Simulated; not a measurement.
# Hf5NbSi6O24: frames of a relaxation, Nb_Hf, charge +1, atoms relaxed at the host's cell

All numbers are calculated (PBE, no spin polarisation, no spin-orbit coupling; PAW set soft_2, 420 eV, k-mesh 2×2×2), not measured.

Positions in Å and forces in eV/Å; free energies count from the last frame, uniform background for the charge.

```
36
Lattice="-6.645 0.000 0.000 0.000 6.645 0.000 3.322 -3.322 -9.022" Properties=species:S:1:pos:R:3:forces:R:3 pbc="T T T" step=1 dE=0.273eV
Nb    0.000    0.000    0.000    0.000    0.000    0.000
Hf    0.000    0.000   -6.015    0.000    0.000    0.295
Hf   -3.322    3.322   -3.008    0.000    0.000   -0.295
Hf    0.000    3.322   -4.511    0.000    0.000    0.000
Hf   -3.322    0.000   -1.475    0.000    0.000   -1.171
Hf   -3.322    0.000   -7.548    0.000    0.000    1.171
Si   -3.322    0.000   -4.511    0.000    0.000    0.000
Si    0.000    3.322   -1.509    0.000    0.000   -1.711
Si    0.000    3.322   -7.513    0.000    0.000    1.711
Si   -3.322    3.322   -6.031    0.000    0.000    1.107
Si    0.000    0.000   -2.991    0.000    0.000   -1.107
Si    0.000    0.000   -9.022    0.000    0.000    0.000
O    -3.322    2.115   -7.145    0.000    0.309   -0.941
O     0.000   -1.222   -4.080    0.000    0.070    0.198
O    -3.322    2.101   -1.091    0.000   -0.280    0.161
O    -2.101    0.000   -5.604   -0.059    0.000   -0.228
O    -5.421    3.322   -2.603   -0.138    0.000    0.429
O     1.218    3.322   -8.604    1.438    0.000   -0.547
O    -4.544    0.000   -5.604    0.059    0.000   -0.228
O    -1.224    3.322   -2.603    0.138    0.000    0.429
O    -1.218    3.322   -8.604   -1.438    0.000   -0.547
O     0.000    1.222   -4.080    0.000   -0.070    0.198
O    -3.322    4.544   -1.091    0.000    0.280    0.161
O    -3.322   -2.115   -7.145    0.000   -0.309   -0.941
O    -4.545    3.322   -4.943    0.070    0.000   -0.198
O    -1.208    0.000   -1.877    0.309    0.000    0.941
O    -1.221    0.000   -7.931   -0.280    0.000   -0.161
O    -3.322    1.222   -3.418    0.000   -0.059    0.228
O     0.000    4.540   -0.419    0.000    1.438    0.547
O     0.000   -2.098   -6.420    0.000   -0.138   -0.429
O    -3.322   -1.222   -3.418    0.000    0.059    0.228
O     0.000    2.105   -0.419    0.000   -1.438    0.547
O     0.000    2.098   -6.420    0.000    0.138   -0.429
O    -5.437    0.000   -1.877   -0.309    0.000    0.941
O     1.221    0.000   -7.931    0.280    0.000   -0.161
O    -2.100    3.322   -4.943   -0.070    0.000   -0.198
```

```
36
Lattice="-6.645 0.000 0.000 0.000 6.645 0.000 3.322 -3.322 -9.022" Properties=species:S:1:pos:R:3:forces:R:3 pbc="T T T" step=2 dE=0.050eV
Nb    0.000    0.000    0.000    0.000    0.000    0.000
Hf    0.000    0.000   -6.002    0.000    0.000   -0.240
Hf   -3.322    3.322   -3.021    0.000    0.000    0.240
Hf    0.000    3.322   -4.511    0.000    0.000    0.000
Hf   -3.322    0.000   -1.516    0.000    0.000   -0.047
Hf   -3.322    0.000   -7.507    0.000    0.000    0.047
Si   -3.322    0.000   -4.511    0.000    0.000    0.000
Si    0.000    3.322   -1.493    0.000    0.000   -0.835
Si    0.000    3.322   -7.529    0.000    0.000    0.835
Si   -3.322    3.322   -6.047    0.000    0.000    0.615
Si    0.000    0.000   -2.975    0.000    0.000   -0.615
Si    0.000    0.000   -9.022    0.000    0.000    0.000
O    -3.322    2.131   -7.185    0.000    0.087   -0.208
O     0.000   -1.225   -4.059    0.000    0.027   -0.045
O    -3.322    2.095   -1.087    0.000   -0.170   -0.015
O    -2.101    0.000   -5.605   -0.137    0.000   -0.047
O    -5.421    3.322   -2.582    0.102    0.000    0.034
O     1.238    3.322   -8.619    0.549    0.000   -0.131
O    -4.544    0.000   -5.605    0.137    0.000   -0.047
O    -1.224    3.322   -2.582   -0.102    0.000    0.034
O    -1.238    3.322   -8.619   -0.549    0.000   -0.131
O     0.000    1.225   -4.059    0.000   -0.027   -0.045
O    -3.322    4.550   -1.087    0.000    0.170   -0.015
O    -3.322   -2.131   -7.185    0.000   -0.087   -0.208
O    -4.547    3.322   -4.964    0.027    0.000    0.045
O    -1.191    0.000   -1.838    0.087    0.000    0.208
O    -1.227    0.000   -7.935   -0.170    0.000    0.015
O    -3.322    1.222   -3.417    0.000   -0.137    0.047
O     0.000    4.561   -0.403    0.000    0.549    0.131
O     0.000   -2.099   -6.440    0.000    0.102   -0.034
O    -3.322   -1.222   -3.417    0.000    0.137    0.047
O     0.000    2.084   -0.403    0.000   -0.549    0.131
O     0.000    2.099   -6.440    0.000   -0.102   -0.034
O    -5.454    0.000   -1.838   -0.087    0.000    0.208
O     1.227    0.000   -7.935    0.170    0.000    0.015
O    -2.097    3.322   -4.964   -0.027    0.000    0.045
```

```
36
Lattice="-6.645 0.000 0.000 0.000 6.645 0.000 3.322 -3.322 -9.022" Properties=species:S:1:pos:R:3:forces:R:3 pbc="T T T" step=5 dE=0.000eV
Nb    0.000    0.000    0.000    0.000    0.000    0.000
Hf    0.000    0.000   -6.019    0.000    0.000   -0.008
Hf   -3.322    3.322   -3.003    0.000    0.000    0.008
Hf    0.000    3.322   -4.511    0.000    0.000    0.000
Hf   -3.322    0.000   -1.514    0.000    0.000   -0.004
Hf   -3.322    0.000   -7.508    0.000    0.000    0.004
Si   -3.322    0.000   -4.511    0.000    0.000    0.000
Si    0.000    3.322   -1.510    0.000    0.000   -0.020
Si    0.000    3.322   -7.513    0.000    0.000    0.020
Si   -3.322    3.322   -6.027    0.000    0.000   -0.021
Si    0.000    0.000   -2.995    0.000    0.000    0.021
Si    0.000    0.000   -9.022    0.000    0.000    0.000
O    -3.322    2.136   -7.183    0.000    0.005    0.013
O     0.000   -1.224   -4.075    0.000   -0.011    0.004
O    -3.322    2.089   -1.082    0.000    0.003   -0.004
O    -2.107    0.000   -5.613    0.000    0.000   -0.001
O    -5.416    3.322   -2.585    0.002    0.000    0.010
O     1.254    3.322   -8.607    0.009    0.000    0.000
O    -4.538    0.000   -5.613    0.000    0.000   -0.001
O    -1.229    3.322   -2.585   -0.002    0.000    0.010
O    -1.254    3.322   -8.607   -0.009    0.000    0.000
O     0.000    1.224   -4.075    0.000    0.011    0.004
O    -3.322    4.556   -1.082    0.000   -0.003   -0.004
O    -3.322   -2.136   -7.183    0.000   -0.005    0.013
O    -4.546    3.322   -4.947   -0.011    0.000   -0.004
O    -1.186    0.000   -1.839    0.005    0.000   -0.013
O    -1.233    0.000   -7.941    0.003    0.000    0.004
O    -3.322    1.216   -3.410    0.000    0.000    0.001
O     0.000    4.576   -0.415    0.000    0.009    0.000
O     0.000   -2.094   -6.438    0.000    0.002   -0.010
O    -3.322   -1.216   -3.410    0.000    0.000    0.001
O     0.000    2.069   -0.415    0.000   -0.009    0.000
O     0.000    2.094   -6.438    0.000   -0.002   -0.010
O    -5.459    0.000   -1.839   -0.005    0.000   -0.013
O     1.233    0.000   -7.941   -0.003    0.000    0.004
O    -2.098    3.322   -4.947    0.011    0.000   -0.004
```

Time and hardware: 6 timed runs behind this took 2.9 to 79 s of wall time each (median 9.7 s), on 8 threads of Arm Neoverse V2. Among them: PBE single point (36 atoms), 2.9 s; PBE cell relaxation (2 runs, 12 atoms), 5.6 to 11 s each; PBE relaxation (36 atoms), 20 s; PBE phonon run, 79 s. Launch command: `dft run input.yaml --threads 8 --pin off --max-ram 16384MiB --backend cpu --events-out ev --progress --plain --runs-dir out`. This isn't a like-for-like benchmark. The machines were shared, so the times are rough. The program was a development build.
